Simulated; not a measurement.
## Band table of LuPd₃

```xyz
4
Lattice="4.0290 0.0000 0.0000 0.0000 4.0290 0.0000 0.0000 0.0000 4.0290" Properties=species:S:1:pos:R:3 pbc="T T T"
Lu    0.0000    0.0000    0.0000
Pd    0.0000    2.0145    2.0145
Pd    2.0145    0.0000    2.0145
Pd    2.0145    2.0145    0.0000
```

Atoms are numbered in the order listed.

The geometry is COD entry 1523562, unchecked; take it as a test cell.

Spin polarisation is left out, and whether a magnetic state lies lower isn't shown here.

No spin–orbit coupling, which matters for the heavy atoms here.

All numbers below come from an electronic-structure code, DFT, LDA, all-electron LAPW, scalar-relativistic.

Sampling and basis: a Γ-centred 10×10×10 k mesh, Fermi–Dirac smearing of 0.05 eV, basis error target 1 meV/atom, no spin polarisation.

Path points, in fractions of the reciprocal vectors: Γ (0.000, 0.000, 0.000), X (0.000, 0.500, 0.000), M (0.500, 0.500, 0.000), R (0.500, 0.500, 0.500). Levels in eV from the Fermi level; bands 43 to 71, counted from the lowest band of the run. The gap is zero.

```
# k(1/Å) point b43 b44 b45 b46 b47 b48 b49 b50 b51 b52 b53 b54 b55 b56 b57 b58 b59 b60 b61 b62 b63 b64 b65 b66 b67 b68 b69 b70 b71
0.000 Γ -4.76 -4.45 -4.45 -4.45 -3.97 -3.97 -3.97 -3.96 -3.96 -3.96 -3.95 -2.27 -2.27 -2.27 -0.94 -0.94 -0.37 0.07 0.07 0.07 3.55 3.55 3.55 4.09 4.09 6.63 6.63 6.63 11.19
0.056 - -4.76 -4.45 -4.45 -4.45 -3.97 -3.97 -3.97 -3.96 -3.96 -3.96 -3.95 -2.28 -2.26 -2.26 -0.95 -0.94 -0.38 0.04 0.04 0.07 3.36 3.56 3.56 4.08 4.22 6.63 6.64 6.64 11.18
0.111 - -4.73 -4.44 -4.42 -4.42 -3.97 -3.97 -3.97 -3.95 -3.95 -3.95 -3.95 -2.30 -2.25 -2.25 -0.97 -0.93 -0.41 -0.05 -0.05 0.07 3.00 3.56 3.56 4.05 4.43 6.62 6.65 6.65 10.91
0.167 - -4.69 -4.42 -4.38 -4.38 -3.97 -3.97 -3.97 -3.95 -3.95 -3.95 -3.94 -2.33 -2.22 -2.22 -1.01 -0.93 -0.45 -0.18 -0.18 0.07 2.57 3.55 3.55 4.00 4.60 6.60 6.70 6.70 10.58
0.223 - -4.64 -4.40 -4.33 -4.33 -3.98 -3.98 -3.97 -3.94 -3.94 -3.94 -3.93 -2.37 -2.19 -2.19 -1.07 -0.92 -0.51 -0.36 -0.36 0.07 2.11 3.52 3.52 3.94 4.73 6.57 6.78 6.78 10.24
0.278 - -4.57 -4.37 -4.26 -4.26 -3.98 -3.98 -3.97 -3.93 -3.93 -3.93 -3.91 -2.43 -2.15 -2.15 -1.14 -0.91 -0.58 -0.56 -0.56 0.07 1.63 3.46 3.46 3.87 4.80 6.54 6.91 6.91 9.92
0.334 - -4.49 -4.34 -4.19 -4.19 -3.98 -3.98 -3.96 -3.91 -3.91 -3.91 -3.89 -2.50 -2.11 -2.11 -1.22 -0.91 -0.77 -0.77 -0.66 0.07 1.14 3.37 3.37 3.79 4.83 6.51 7.10 7.10 9.63
0.390 - -4.40 -4.31 -4.13 -4.13 -3.98 -3.98 -3.96 -3.89 -3.87 -3.87 -3.86 -2.57 -2.07 -2.07 -1.31 -0.99 -0.99 -0.92 -0.74 0.07 0.67 3.25 3.25 3.70 4.83 6.47 7.34 7.34 9.37
0.446 - -4.28 -4.28 -4.08 -4.08 -3.99 -3.99 -3.95 -3.86 -3.82 -3.79 -3.79 -2.65 -2.04 -2.04 -1.41 -1.20 -1.20 -0.97 -0.79 0.07 0.20 3.11 3.11 3.61 4.80 6.44 7.61 7.61 9.15
0.501 - -4.26 -4.18 -4.06 -4.06 -3.99 -3.99 -3.92 -3.83 -3.77 -3.68 -3.68 -2.74 -2.04 -2.04 -1.50 -1.39 -1.39 -1.07 -0.80 -0.24 0.07 2.97 2.97 3.52 4.76 6.41 7.91 7.91 8.97
0.557 - -4.20 -4.10 -4.04 -4.04 -3.99 -3.99 -3.87 -3.79 -3.72 -3.55 -3.55 -2.83 -2.10 -2.10 -1.59 -1.51 -1.51 -1.19 -0.80 -0.64 0.07 2.84 2.84 3.44 4.70 6.38 8.22 8.22 8.82
0.613 - -4.17 -4.06 -4.04 -4.04 -3.99 -3.99 -3.78 -3.75 -3.66 -3.40 -3.40 -2.91 -2.23 -2.23 -1.67 -1.56 -1.56 -1.30 -0.98 -0.79 0.07 2.73 2.73 3.37 4.65 6.36 8.53 8.53 8.71
0.668 - -4.17 -4.05 -4.03 -4.03 -3.99 -3.99 -3.71 -3.70 -3.60 -3.23 -3.23 -2.99 -2.40 -2.40 -1.72 -1.58 -1.58 -1.40 -1.26 -0.78 0.07 2.65 2.65 3.32 4.60 6.34 8.64 8.81 8.81
0.724 - -4.18 -4.04 -4.03 -4.03 -3.99 -3.99 -3.68 -3.64 -3.55 -3.07 -3.07 -3.05 -2.58 -2.58 -1.75 -1.57 -1.57 -1.46 -1.45 -0.78 0.07 2.59 2.59 3.29 4.57 6.33 8.59 9.03 9.03
0.780 X -4.18 -4.04 -4.03 -4.03 -3.99 -3.99 -3.67 -3.62 -3.53 -3.07 -2.97 -2.97 -2.68 -2.68 -1.76 -1.57 -1.57 -1.52 -1.48 -0.78 0.07 2.57 2.57 3.28 4.56 6.33 8.57 9.11 9.11
0.835 - -4.18 -4.04 -4.03 -4.03 -3.99 -3.99 -3.67 -3.61 -3.53 -3.07 -2.97 -2.97 -2.69 -2.68 -1.76 -1.67 -1.57 -1.48 -1.42 -0.79 0.05 2.57 2.59 3.27 4.58 6.26 8.58 9.00 9.20
0.891 - -4.17 -4.04 -4.03 -4.03 -4.00 -3.99 -3.65 -3.58 -3.52 -3.07 -2.99 -2.96 -2.72 -2.68 -1.79 -1.77 -1.57 -1.47 -1.29 -0.82 -0.01 2.55 2.64 3.24 4.61 6.06 8.60 8.72 9.44
0.947 - -4.16 -4.04 -4.03 -4.03 -3.99 -3.99 -3.63 -3.53 -3.51 -3.06 -3.00 -2.94 -2.76 -2.67 -1.90 -1.78 -1.57 -1.46 -1.16 -0.87 -0.11 2.52 2.71 3.18 4.66 5.79 8.36 8.60 9.79
1.003 - -4.15 -4.05 -4.03 -4.03 -3.99 -3.97 -3.59 -3.48 -3.46 -3.05 -3.03 -2.91 -2.81 -2.67 -2.00 -1.81 -1.56 -1.45 -1.04 -0.94 -0.22 2.48 2.80 3.10 4.73 5.49 7.98 8.56 9.77
1.058 - -4.13 -4.06 -4.03 -4.03 -3.99 -3.94 -3.55 -3.46 -3.40 -3.04 -3.04 -2.89 -2.86 -2.67 -2.09 -1.86 -1.55 -1.44 -1.03 -0.93 -0.36 2.42 2.90 3.00 4.82 5.17 7.61 8.46 9.74
1.114 - -4.11 -4.07 -4.03 -4.02 -3.99 -3.90 -3.49 -3.42 -3.35 -3.05 -3.03 -2.91 -2.85 -2.66 -2.16 -1.91 -1.54 -1.43 -1.13 -0.84 -0.51 2.37 2.88 2.99 4.86 4.90 7.28 8.30 9.82
1.170 - -4.09 -4.06 -4.03 -3.99 -3.98 -3.84 -3.42 -3.38 -3.32 -3.03 -3.02 -2.95 -2.82 -2.66 -2.20 -1.97 -1.53 -1.45 -1.24 -0.76 -0.65 2.31 2.75 3.09 4.56 4.98 6.99 8.13 9.99
1.225 - -4.09 -4.04 -4.03 -3.98 -3.89 -3.78 -3.35 -3.34 -3.32 -3.01 -2.98 -2.98 -2.79 -2.66 -2.21 -2.03 -1.51 -1.49 -1.36 -0.80 -0.71 2.25 2.61 3.18 4.29 5.05 6.77 7.96 10.20
1.281 - -4.09 -4.03 -4.02 -3.98 -3.76 -3.71 -3.34 -3.29 -3.28 -3.00 -2.98 -2.93 -2.76 -2.66 -2.19 -2.09 -1.56 -1.49 -1.48 -0.93 -0.69 2.21 2.47 3.26 4.05 5.09 6.61 7.82 10.44
1.337 - -4.06 -4.04 -4.01 -3.98 -3.65 -3.64 -3.37 -3.23 -3.20 -2.99 -2.96 -2.88 -2.73 -2.66 -2.15 -2.12 -1.67 -1.57 -1.47 -1.06 -0.70 2.17 2.34 3.33 3.84 5.09 6.52 7.70 10.68
1.392 - -4.04 -4.03 -4.00 -3.97 -3.60 -3.54 -3.40 -3.18 -3.11 -2.98 -2.91 -2.84 -2.71 -2.67 -2.21 -2.02 -1.80 -1.65 -1.45 -1.16 -0.75 2.14 2.24 3.38 3.67 5.08 6.47 7.60 10.92
1.448 - -4.04 -4.01 -4.00 -3.97 -3.56 -3.48 -3.42 -3.14 -3.01 -2.98 -2.85 -2.81 -2.70 -2.68 -2.27 -1.92 -1.91 -1.72 -1.43 -1.24 -0.81 2.12 2.16 3.42 3.55 5.05 6.46 7.53 11.12
1.504 - -4.04 -4.00 -3.99 -3.97 -3.54 -3.46 -3.44 -3.11 -2.97 -2.91 -2.81 -2.79 -2.69 -2.68 -2.34 -2.00 -1.82 -1.77 -1.42 -1.28 -0.87 2.10 2.11 3.44 3.48 5.03 6.47 7.49 11.27
1.559 M -4.04 -3.99 -3.99 -3.97 -3.53 -3.45 -3.45 -3.10 -2.97 -2.87 -2.78 -2.78 -2.69 -2.69 -2.37 -2.02 -1.79 -1.79 -1.42 -1.30 -0.90 2.10 2.10 3.45 3.45 5.02 6.47 7.47 11.32
1.638 - -4.04 -4.00 -3.99 -3.97 -3.56 -3.46 -3.42 -3.12 -2.97 -2.94 -2.83 -2.80 -2.73 -2.64 -2.31 -1.97 -1.83 -1.78 -1.43 -1.27 -0.84 2.10 2.14 3.45 3.48 5.04 6.46 7.50 11.27
1.717 - -4.04 -4.03 -4.00 -3.97 -3.69 -3.48 -3.35 -3.18 -3.05 -2.96 -2.96 -2.87 -2.85 -2.53 -2.17 -1.92 -1.85 -1.75 -1.46 -1.17 -0.71 2.09 2.25 3.46 3.58 5.09 6.46 7.59 11.16
1.796 - -4.09 -4.04 -4.01 -3.97 -3.89 -3.53 -3.26 -3.26 -3.17 -3.07 -3.01 -2.95 -2.94 -2.38 -2.11 -1.90 -1.72 -1.67 -1.52 -1.03 -0.54 2.08 2.41 3.46 3.74 5.16 6.46 7.73 11.07
1.875 - -4.10 -4.03 -4.01 -3.99 -3.98 -3.61 -3.35 -3.35 -3.34 -3.20 -3.03 -2.96 -2.90 -2.18 -2.13 -1.73 -1.65 -1.60 -1.51 -0.88 -0.36 2.08 2.59 3.48 3.96 5.24 6.48 7.95 10.75
1.953 - -4.12 -4.04 -4.03 -4.01 -3.97 -3.71 -3.54 -3.51 -3.45 -3.39 -3.15 -2.85 -2.71 -2.12 -1.96 -1.69 -1.57 -1.53 -1.33 -0.72 -0.15 2.09 2.78 3.49 4.22 5.33 6.53 8.23 10.24
2.032 - -4.17 -4.07 -4.03 -4.01 -3.97 -3.83 -3.70 -3.66 -3.58 -3.56 -3.33 -2.78 -2.39 -2.09 -1.79 -1.71 -1.48 -1.32 -1.15 -0.57 0.10 2.13 2.98 3.52 4.51 5.39 6.59 8.58 9.67
2.111 - -4.21 -4.13 -4.03 -4.00 -3.97 -3.94 -3.81 -3.77 -3.75 -3.66 -3.54 -2.70 -2.07 -2.03 -1.89 -1.44 -1.39 -1.16 -0.98 -0.43 0.44 2.19 3.20 3.54 4.83 5.42 6.65 8.98 9.09
2.190 - -4.26 -4.24 -4.05 -4.01 -3.99 -3.97 -3.90 -3.87 -3.85 -3.75 -3.74 -2.61 -2.07 -1.98 -1.65 -1.29 -1.15 -1.06 -0.82 -0.31 0.87 2.29 3.44 3.56 5.17 5.40 6.69 8.52 9.40
2.268 - -4.41 -4.29 -4.12 -4.06 -3.98 -3.96 -3.96 -3.91 -3.89 -3.89 -3.82 -2.52 -2.10 -2.06 -1.26 -1.19 -1.01 -0.86 -0.67 -0.20 1.38 2.42 3.58 3.68 5.32 5.51 6.71 8.00 9.81
2.347 - -4.53 -4.33 -4.23 -4.18 -3.98 -3.97 -3.96 -3.96 -3.93 -3.92 -3.88 -2.44 -2.14 -2.13 -1.12 -0.98 -0.87 -0.58 -0.53 -0.10 1.92 2.59 3.59 3.90 5.15 5.84 6.70 7.54 10.19
2.426 - -4.63 -4.38 -4.32 -4.30 -3.97 -3.97 -3.97 -3.96 -3.94 -3.94 -3.91 -2.37 -2.19 -2.19 -1.04 -0.96 -0.58 -0.37 -0.33 -0.03 2.47 2.81 3.59 4.07 4.91 6.15 6.68 7.16 10.54
2.505 - -4.70 -4.42 -4.40 -4.39 -3.97 -3.97 -3.97 -3.96 -3.95 -3.95 -3.94 -2.32 -2.23 -2.23 -0.99 -0.95 -0.45 -0.16 -0.12 0.02 2.97 3.08 3.58 4.16 4.61 6.40 6.66 6.87 10.87
2.583 - -4.75 -4.44 -4.44 -4.44 -3.97 -3.97 -3.97 -3.96 -3.96 -3.96 -3.95 -2.28 -2.26 -2.26 -0.95 -0.94 -0.39 0.01 0.02 0.06 3.37 3.37 3.56 4.14 4.28 6.57 6.64 6.69 11.16
2.662 Γ -4.76 -4.45 -4.45 -4.45 -3.97 -3.97 -3.97 -3.96 -3.96 -3.96 -3.95 -2.27 -2.27 -2.27 -0.94 -0.94 -0.37 0.07 0.07 0.07 3.55 3.55 3.55 4.09 4.09 6.63 6.63 6.63 11.19
2.759 - -4.74 -4.44 -4.43 -4.43 -3.97 -3.97 -3.97 -3.96 -3.95 -3.95 -3.95 -2.29 -2.26 -2.26 -0.95 -0.95 -0.40 -0.01 -0.01 0.05 3.37 3.37 3.38 4.27 4.27 6.58 6.58 6.75 11.20
2.855 - -4.67 -4.40 -4.36 -4.36 -3.97 -3.97 -3.97 -3.96 -3.95 -3.95 -3.93 -2.33 -2.22 -2.22 -0.98 -0.98 -0.49 -0.24 -0.24 0.00 2.93 3.11 3.11 4.50 4.50 6.48 6.48 7.00 11.03
2.952 - -4.57 -4.33 -4.25 -4.25 -3.97 -3.97 -3.97 -3.96 -3.93 -3.93 -3.88 -2.41 -2.16 -2.16 -1.03 -1.03 -0.65 -0.58 -0.58 -0.05 2.37 2.88 2.88 4.53 4.53 6.49 6.49 7.25 10.87
3.048 - -4.47 -4.22 -4.10 -4.10 -3.97 -3.96 -3.96 -3.96 -3.90 -3.90 -3.81 -2.49 -2.10 -2.10 -1.09 -1.09 -0.99 -0.99 -0.87 -0.09 1.79 2.71 2.71 4.32 4.32 6.64 6.64 7.41 10.74
3.145 - -4.38 -4.09 -4.03 -4.03 -3.97 -3.95 -3.92 -3.92 -3.75 -3.75 -3.71 -2.55 -2.04 -2.04 -1.42 -1.42 -1.16 -1.16 -1.14 -0.13 1.25 2.58 2.58 4.00 4.00 6.83 6.83 7.44 10.63
3.241 - -4.27 -4.02 -4.02 -4.01 -3.97 -3.89 -3.88 -3.88 -3.55 -3.49 -3.49 -2.58 -2.03 -2.03 -1.80 -1.80 -1.42 -1.23 -1.23 -0.15 0.81 2.48 2.48 3.69 3.69 6.97 6.97 7.33 10.49
3.337 - -4.18 -4.02 -4.02 -3.99 -3.97 -3.86 -3.86 -3.82 -3.34 -3.21 -3.21 -2.50 -2.16 -2.16 -1.95 -1.95 -1.71 -1.31 -1.31 -0.18 0.51 2.38 2.38 3.43 3.43 7.02 7.02 7.04 9.99
3.434 - -4.12 -4.02 -4.02 -3.98 -3.97 -3.89 -3.89 -3.81 -3.10 -3.03 -3.03 -2.25 -2.21 -2.21 -1.98 -1.97 -1.97 -1.39 -1.39 -0.20 0.38 2.29 2.29 3.25 3.25 6.57 6.96 6.96 9.65
3.530 - -4.14 -4.02 -4.02 -3.97 -3.97 -3.95 -3.95 -3.84 -2.97 -2.97 -2.86 -2.23 -2.05 -2.05 -1.99 -1.99 -1.81 -1.43 -1.43 -0.22 0.43 2.19 2.19 3.14 3.14 5.96 6.83 6.83 9.45
3.627 - -4.28 -4.01 -4.01 -3.97 -3.97 -3.97 -3.96 -3.89 -2.94 -2.94 -2.63 -2.45 -2.04 -2.04 -1.87 -1.87 -1.32 -1.32 -1.23 -0.23 0.62 2.08 2.08 3.08 3.08 5.28 6.67 6.67 9.29
3.723 - -4.45 -3.99 -3.99 -3.97 -3.97 -3.97 -3.96 -3.93 -2.90 -2.90 -2.62 -2.44 -2.07 -2.07 -1.87 -1.87 -1.00 -1.00 -0.57 -0.25 0.90 1.95 1.95 3.05 3.05 4.57 6.51 6.51 9.10
3.820 - -4.60 -3.98 -3.98 -3.97 -3.96 -3.96 -3.96 -3.95 -2.87 -2.87 -2.75 -2.29 -2.11 -2.11 -1.90 -1.90 -0.65 -0.65 -0.26 0.08 1.20 1.80 1.80 3.03 3.03 3.88 6.38 6.38 8.85
3.916 - -4.70 -3.98 -3.97 -3.97 -3.96 -3.96 -3.96 -3.96 -2.86 -2.86 -2.83 -2.19 -2.14 -2.14 -1.91 -1.91 -0.37 -0.37 -0.26 0.62 1.47 1.66 1.66 3.01 3.01 3.29 6.31 6.31 8.61
4.013 R -4.73 -3.98 -3.96 -3.96 -3.96 -3.95 -3.95 -3.95 -2.85 -2.85 -2.85 -2.16 -2.16 -2.16 -1.91 -1.91 -0.26 -0.26 -0.26 0.85 1.61 1.61 1.61 3.01 3.01 3.01 6.29 6.29 8.52
4.092 - -4.70 -3.98 -3.97 -3.97 -3.96 -3.96 -3.96 -3.96 -2.86 -2.85 -2.84 -2.17 -2.15 -2.14 -1.91 -1.90 -0.34 -0.33 -0.27 0.70 1.50 1.65 1.65 3.01 3.02 3.20 6.28 6.33 8.58
4.170 - -4.63 -3.98 -3.97 -3.97 -3.96 -3.96 -3.96 -3.96 -2.87 -2.86 -2.79 -2.23 -2.15 -2.10 -1.93 -1.88 -0.55 -0.50 -0.28 0.33 1.22 1.76 1.79 3.00 3.05 3.65 6.24 6.45 8.77
4.249 - -4.52 -3.98 -3.98 -3.97 -3.96 -3.96 -3.96 -3.95 -2.89 -2.87 -2.70 -2.31 -2.15 -2.04 -1.95 -1.85 -0.87 -0.74 -0.29 -0.09 0.84 1.90 1.99 2.98 3.08 4.19 6.16 6.64 9.01
4.328 - -4.37 -4.00 -3.99 -3.98 -3.97 -3.95 -3.95 -3.93 -2.93 -2.89 -2.59 -2.41 -2.16 -1.97 -1.96 -1.82 -1.25 -1.00 -0.47 -0.32 0.42 2.06 2.19 2.96 3.12 4.77 6.04 6.90 9.22
4.407 - -4.20 -4.02 -4.01 -3.99 -3.97 -3.94 -3.93 -3.90 -3.00 -2.93 -2.49 -2.44 -2.19 -2.01 -1.85 -1.82 -1.68 -1.26 -0.79 -0.34 0.03 2.22 2.37 2.93 3.19 5.36 5.88 7.21 9.31
4.485 - -4.09 -4.04 -4.02 -3.99 -3.98 -3.93 -3.84 -3.83 -3.08 -2.99 -2.57 -2.26 -2.23 -2.10 -2.08 -1.90 -1.74 -1.47 -1.06 -0.37 -0.28 2.38 2.50 2.90 3.32 5.70 5.96 7.54 9.30
4.564 - -4.07 -4.05 -4.03 -3.99 -3.98 -3.93 -3.73 -3.67 -3.19 -3.06 -2.68 -2.43 -2.31 -2.20 -2.06 -2.03 -1.61 -1.59 -1.29 -0.48 -0.39 2.53 2.59 2.86 3.52 5.50 6.56 7.89 9.24
4.643 - -4.05 -4.04 -4.04 -3.99 -3.97 -3.94 -3.58 -3.46 -3.31 -3.15 -2.94 -2.54 -2.48 -2.37 -2.10 -1.85 -1.64 -1.47 -1.47 -0.61 -0.40 2.64 2.69 2.82 3.83 5.30 7.17 8.21 9.16
4.722 - -4.04 -4.04 -4.03 -4.00 -3.97 -3.96 -3.43 -3.42 -3.26 -3.25 -3.19 -2.70 -2.56 -2.55 -2.11 -1.67 -1.64 -1.61 -1.31 -0.72 -0.38 2.65 2.78 2.84 4.24 5.11 7.80 8.50 9.10
4.800 - -4.04 -4.04 -4.03 -4.02 -4.01 -3.97 -3.51 -3.36 -3.35 -3.28 -3.07 -2.86 -2.71 -2.58 -2.07 -1.70 -1.62 -1.55 -1.13 -0.85 -0.32 2.65 2.72 2.98 4.69 4.98 8.43 8.74 8.90
4.879 - -4.10 -4.04 -4.04 -4.01 -4.01 -3.99 -3.58 -3.46 -3.45 -3.16 -2.97 -2.91 -2.82 -2.61 -1.99 -1.75 -1.60 -1.49 -1.01 -0.98 -0.21 2.62 2.67 3.10 4.75 5.30 8.74 8.92 9.03
4.958 - -4.15 -4.04 -4.03 -4.02 -4.00 -3.99 -3.63 -3.54 -3.50 -3.08 -3.01 -2.91 -2.79 -2.64 -1.87 -1.76 -1.59 -1.48 -1.18 -0.86 -0.08 2.60 2.62 3.20 4.65 5.80 8.64 9.03 9.04
5.037 - -4.18 -4.04 -4.03 -4.03 -3.99 -3.99 -3.66 -3.60 -3.53 -3.07 -2.99 -2.95 -2.71 -2.67 -1.76 -1.72 -1.58 -1.48 -1.36 -0.80 0.03 2.58 2.59 3.26 4.59 6.19 8.59 9.08 9.09
5.115 X -4.18 -4.04 -4.03 -4.03 -3.99 -3.99 -3.67 -3.62 -3.53 -3.07 -2.97 -2.97 -2.68 -2.68 -1.76 -1.57 -1.57 -1.52 -1.48 -0.78 0.07 2.57 2.57 3.28 4.56 6.33 8.57 9.11 9.11
6.218 R -4.73 -3.98 -3.96 -3.96 -3.96 -3.95 -3.95 -3.95 -2.85 -2.85 -2.85 -2.16 -2.16 -2.16 -1.91 -1.91 -0.26 -0.26 -0.26 0.85 1.61 1.61 1.61 3.01 3.01 3.01 6.29 6.29 8.52
6.274 - -4.72 -3.98 -3.97 -3.97 -3.96 -3.96 -3.96 -3.96 -2.85 -2.85 -2.85 -2.16 -2.15 -2.15 -1.91 -1.90 -0.30 -0.30 -0.27 0.77 1.56 1.62 1.62 3.02 3.02 3.10 6.27 6.32 8.55
6.330 - -4.69 -3.98 -3.97 -3.97 -3.96 -3.96 -3.96 -3.96 -2.85 -2.85 -2.83 -2.18 -2.15 -2.15 -1.93 -1.88 -0.39 -0.39 -0.30 0.57 1.41 1.68 1.68 3.04 3.04 3.34 6.22 6.40 8.66
6.385 - -4.65 -3.97 -3.97 -3.97 -3.97 -3.96 -3.96 -3.96 -2.86 -2.86 -2.80 -2.20 -2.14 -2.14 -1.96 -1.86 -0.53 -0.53 -0.34 0.30 1.20 1.74 1.74 3.08 3.08 3.68 6.14 6.50 8.86
6.441 - -4.59 -3.98 -3.98 -3.97 -3.97 -3.96 -3.96 -3.95 -2.86 -2.86 -2.75 -2.23 -2.12 -2.12 -2.00 -1.82 -0.70 -0.70 -0.40 -0.01 0.94 1.82 1.82 3.13 3.13 4.08 6.03 6.58 9.16
6.497 - -4.52 -3.98 -3.98 -3.98 -3.96 -3.96 -3.96 -3.95 -2.87 -2.87 -2.70 -2.27 -2.10 -2.10 -2.05 -1.78 -0.89 -0.89 -0.48 -0.33 0.66 1.89 1.89 3.19 3.19 4.50 5.91 6.63 9.55
6.552 - -4.44 -3.99 -3.99 -3.99 -3.96 -3.96 -3.94 -3.94 -2.88 -2.88 -2.63 -2.31 -2.11 -2.08 -2.08 -1.72 -1.09 -1.09 -0.64 -0.57 0.37 1.94 1.94 3.25 3.25 4.94 5.78 6.65 10.03
6.608 - -4.35 -4.00 -3.99 -3.99 -3.95 -3.95 -3.93 -3.91 -2.89 -2.89 -2.56 -2.36 -2.19 -2.05 -2.05 -1.67 -1.30 -1.30 -0.95 -0.67 0.10 1.99 1.99 3.31 3.31 5.39 5.64 6.64 10.58
6.664 - -4.27 -4.01 -3.99 -3.99 -3.93 -3.93 -3.92 -3.86 -2.90 -2.90 -2.47 -2.41 -2.29 -2.03 -2.03 -1.62 -1.50 -1.50 -1.25 -0.77 -0.16 2.02 2.02 3.36 3.36 5.50 5.84 6.61 10.86
6.719 - -4.21 -4.02 -3.99 -3.99 -3.90 -3.87 -3.87 -3.79 -2.91 -2.91 -2.45 -2.40 -2.38 -2.04 -2.04 -1.67 -1.67 -1.56 -1.54 -0.88 -0.38 2.05 2.05 3.39 3.39 5.37 6.26 6.58 10.93
6.775 - -4.11 -4.03 -3.99 -3.99 -3.86 -3.78 -3.78 -3.68 -2.91 -2.91 -2.52 -2.50 -2.29 -2.11 -2.11 -1.81 -1.77 -1.77 -1.52 -1.00 -0.57 2.07 2.07 3.42 3.42 5.25 6.54 6.65 11.03
6.831 - -4.03 -4.03 -3.99 -3.99 -3.79 -3.67 -3.67 -3.54 -2.91 -2.91 -2.66 -2.56 -2.26 -2.26 -2.20 -2.05 -1.80 -1.80 -1.47 -1.11 -0.71 2.08 2.08 3.44 3.44 5.15 6.51 6.99 11.13
6.887 - -4.04 -3.99 -3.99 -3.99 -3.69 -3.56 -3.56 -3.38 -2.89 -2.89 -2.80 -2.64 -2.43 -2.43 -2.24 -2.11 -1.80 -1.80 -1.44 -1.20 -0.82 2.09 2.09 3.45 3.45 5.08 6.49 7.25 11.23
6.942 - -4.04 -3.99 -3.99 -3.98 -3.58 -3.48 -3.48 -3.21 -2.92 -2.84 -2.84 -2.77 -2.59 -2.59 -2.34 -2.05 -1.79 -1.79 -1.42 -1.27 -0.88 2.10 2.10 3.45 3.45 5.04 6.47 7.42 11.30
6.998 M -4.04 -3.99 -3.99 -3.97 -3.53 -3.45 -3.45 -3.10 -2.97 -2.87 -2.78 -2.78 -2.69 -2.69 -2.37 -2.02 -1.79 -1.79 -1.42 -1.30 -0.90 2.10 2.10 3.45 3.45 5.02 6.47 7.47 11.32
```

The run behind this (4 atoms in its input) needed 3.1 min on one thread of Arm Neoverse V1, with a peak memory of 0.82 GiB. Command: `dft run input.yaml --threads 1 --pin off --max-ram 4096MiB --backend cpu --events-out ev --progress --plain --runs-dir out`. The host was shared, so the time is rough. The program was a development build.
